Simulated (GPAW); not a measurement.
## CeZn in GPAW: convergence with convergence criteria

Input of the first run (convergence criteria density=0.001 energy=0.01 eigenstates=0.0001); the others differ in this setting and in those tied to it:

The input run.py:

```python
from ase.dft.bandgap import bandgap
from ase.io import read, write
from ase.units import GPa
from gpaw import GPAW, PW

atoms = read('CeZn.xyz')
atoms.set_initial_magnetic_moments([1.0, 0.0])

calc = GPAW(mode=PW(800),
            xc='LDA',
            kpts={'size': (6, 6, 6), 'gamma': True},
            occupations={'name': 'fermi-dirac', 'width': 0.05},
            nbands=25,
            convergence={'density': 0.001, 'energy': 0.01, 'eigenstates': 0.0001},
            maxiter=100,
            txt='gpaw.txt')
atoms.calc = calc
energy = atoms.get_potential_energy()
forces = atoms.get_forces()
stress = atoms.get_stress()
calc.write('gs.gpw')
write('result.traj', atoms)
print(f'Energy: {energy:.6f} eV')
print('Forces (eV/A):')
print(forces.round(4))
print('Stress (GPa):', (stress / GPa).round(3))
print('Moments:', calc.get_magnetic_moments().round(3))
print('Fermi level:', round(calc.get_fermi_level(), 4), 'eV')
print(f'Gap: {bandgap(calc)[0]:.4f} eV, direct: {bandgap(calc, direct=True)[0]:.4f} eV')
```

CeZn.xyz

```xyz
2
Lattice="3.7000000000 0.0000000000 0.0000000000 0.0000000000 3.7000000000 0.0000000000 0.0000000000 0.0000000000 3.7000000000" Properties=species:S:1:pos:R:3 pbc="T T T"
Ce     1.8500000000      1.8500000000      1.8500000000
Zn     0.0000000000      0.0000000000      0.0000000000
```

Potentials or basis: the program's PAW data sets (release 1.2.1) made for this functional, pw.

Run with:

```bash
$ OMP_NUM_THREADS=1 python run.py
```

Hardware: 1 thread of Arm Neoverse V1, with other jobs on the host.

```csv
convergence criteria,"energy less the tightest run, at zero smearing (meV/atom)",pressure (GPa),SCF cycles,CPU time (s),peak memory (GiB)
density=0.001 energy=0.01 eigenstates=0.0001,-0.03,-7.27,10,42,0.23
default,0.00,-7.35,13,58,0.23
density=1e-05 energy=1e-05,0.00,-7.35,15,61,0.23
density=1e-05 forces=0.0001,0.00,-7.35,16,62,0.23
density=1e-06 energy=1e-06 eigenstates=1e-10,0.00,-7.35,16,68,0.23
```

Against the tightest run, the energy stays within 1 meV/atom from density=0.001 energy=0.01 eigenstates=0.0001 on; the pressure stays within 0.1 GPa from density=0.001 energy=0.01 eigenstates=0.0001 on. The tightest run that finished is the yardstick and may itself not be fully converged.

Caveat, for the tightest run too: one-centre terms of the f shell are cut off; the magnetic or orbital state may not be the lowest; spin-orbit coupling is left out, which moves the levels of the heavy elements; without U or exact exchange the f levels are misplaced, which can close gaps and shift moments and volumes. The state reached can hang on the start; a lower one may exist.
